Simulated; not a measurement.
# GeSe2 (I-42d) at 2 levels of theory

One geometry, relaxed with PBE; plane waves with PAW potentials, scalar-relativistic. No spin polarisation. Gaps are the least over mesh and band path; pressure is positive in compression.

```cif
data_structure
_symmetry_space_group_name_H-M 'P 1'
_symmetry_Int_Tables_number 1
_cell_length_a 6.4569
_cell_length_b 6.4569
_cell_length_c 6.4569
_cell_angle_alpha 123.927
_cell_angle_beta 123.927
_cell_angle_gamma 83.322
_cell_volume 177.73
loop_
_atom_site_label
_atom_site_type_symbol
_atom_site_fract_x
_atom_site_fract_y
_atom_site_fract_z
_atom_site_occupancy
Ge1 Ge 0.50000 0.50000 0.00000 1
Ge2 Ge 0.25000 0.75000 0.50000 1
Se1 Se 0.37500 0.85872 0.98372 1
Se2 Se 0.14128 0.12500 0.51628 1
Se3 Se 0.87500 0.39128 0.01628 1
Se4 Se 0.60872 0.62500 0.48372 1
```

```
level  cutoff (eV)  k mesh  gap (eV)  pressure (GPa)
  PBE          420   6×6×6      1.62             0.0
```

Q: What comes out on the same cell with r2SCAN?

A:
```json
{"level": "r2SCAN", "cutoff (eV)": "500", "k mesh": "6×6×6", "gap (eV)": "1.93", "pressure (GPa)": "-2.0"}
```

It was relaxed from a cell as deposited in COD.

Wall times with 6 atoms in the input, where recorded: PBE cell relaxation, 60 s; PBE single point, 1.9 min; r2SCAN single point, 2.6 min. They ran on one thread of Intel Xeon 6975P-C (Granite Rapids). Each time covers all that its run computed. The hosts were shared with other jobs. The program was a development build.
